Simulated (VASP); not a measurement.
Mo2C:

```
Mo C
1.0
     3.05605    0.00000    0.00000
    -1.52802    2.64662    0.00000
     0.00000    0.00000    4.63896
Mo C
2 1
Cartesian
  1.5280 0.8822 3.4803
  0.0000 1.7644 1.1587
  0.0000 0.0000 2.3195
```

The cell comes from a database or a generator and needn't be the stable form of this composition.

```yaml
Program: VASP 6.6.1
Task: single point
Functional: PBE
Potentials_or_basis: VASP PAW PBE potentials, release 64 (Mo_sv, C)
Cutoff: 520 eV
k_mesh: 10 × 10 × 6
Occupations: fermi-dirac, width 0.05 eV
Spin: no spin polarisation
```

On this cell: pressure 2.4 GPa; largest force 0.073 eV/Å; band gap on the k mesh none (metal or under the smearing width).

The same run follows on a disturbed copy (atoms moved at random, drawn with an rms of 0.05 Å):

```
Mo C
1.0
     3.05605    0.00000    0.00000
    -1.52802    2.64662    0.00000
     0.00000    0.00000    4.63896
Mo C
2 1
Direct
  0.66399 0.32570 0.75906
  0.33366 0.67430 0.24606
  0.01016 0.01320 0.50049
```

Question: What changes?

Answer: The energy (extrapolated to zero smearing) moves by +11.5 meV/atom; pressure 0.5 GPa; largest force 0.923 eV/Å; band gap on the k mesh none (metal or under the smearing width).

Forces in eV/Å, atoms in the order of the input:
```
Mo   0.030  0.428 -0.817
Mo   0.173  0.019  0.695
C   -0.203 -0.448  0.122
```

Stress tensor (GPa, compression positive):
```
-0.19 -0.16 -0.41
-0.16 -0.86  1.11
-0.41  1.11  2.42
```

Timing: of two timed runs behind this (PBE single point; inputs of 3 atoms), the shorter took 44 s of wall time and the longer 3 min, on one MPI rank of Intel Xeon Platinum 8488C (Sapphire Rapids). Launch command: `mpirun -np 1 vasp_std > vasp.out`. The hosts were shared with other jobs.
